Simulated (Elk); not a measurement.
# Co L3-edge absorption of BeCo

```xyz
2
Lattice="2.6060 0.0000 0.0000 0.0000 2.6060 0.0000 0.0000 0.0000 2.6060" Properties=species:S:1:pos:R:3 pbc="T T T"
Be    0.0000    0.0000    0.0000
Co    1.3030    1.3030    1.3030
```

Atoms are numbered in the order listed.

The cell comes from COD entry 9008806, which wasn't checked; take it as a given geometry.

Theory: Elk 11.2.3 with local patches, DFT, PBE, all-electron APW+lo, Dirac cores, scalar-relativistic bands with second-variational spin-orbit coupling.

Sampling and basis: a Γ-centred 11×11×11 k mesh, Fermi–Dirac smearing of 0.272 eV, R·Kmax = 8 on the mean sphere radius, lmax = 10, spin-polarised from start moments Co2 up (the moments died away, and the run ended non-magnetic); no run of a second program bears this one out, and levels, gaps and moments can depend on Elk's basis and start; second-variational spin–orbit splittings of p shells run somewhat low.

The Co 2p shell is put among the bands by a local orbital, and Im ε is summed over dipole transitions between independent particles: no core hole and no many-body shifts, Lorentzian width 0.27 eV, then smoothed by a Gaussian of σ = 0.45 eV. The mean is that of the xx, yy and zz components. Energies count from the threshold (the core level to the lowest empty state), 757 eV on the Kohn–Sham scale; measured edges lie higher. Transitions from the deeper spin–orbit partner start 14.6 eV higher and lie outside the range shown. Heights depend on the basis, and the smearing of the occupations adds weight just under the threshold. Peak positions grow less certain, by 1 to 2 eV, past some 12 eV over an onset, and fine ripples come from the finite k mesh.

Intensity scaled to 100 at the maximum of the mean:

| E − threshold (eV) | mean |
| --- | --- |
| -1.5 | 18 |
| -0.4 | 68 |
| 0.6 | 83 |
| 1.7 | 97 |
| 2.7 | 57 |
| 3.8 | 33 |
| 4.8 | 19 |
| 5.9 | 29 |
| 6.9 | 65 |
| 8.0 | 48 |
| 9.0 | 35 |
| 10.1 | 33 |
| 11.1 | 27 |
| 12.2 | 23 |
| 13.2 | 21 |

(1) List the distinct peaks of the mean spectrum (prominence of 5 units or more within this range), on the full energy grid.

Results:

(1) 1.5 eV (100), 6.9 eV (65).

Timing: the Elk run behind this (2 atoms in its input) took 25 min on one thread (processor not recorded).
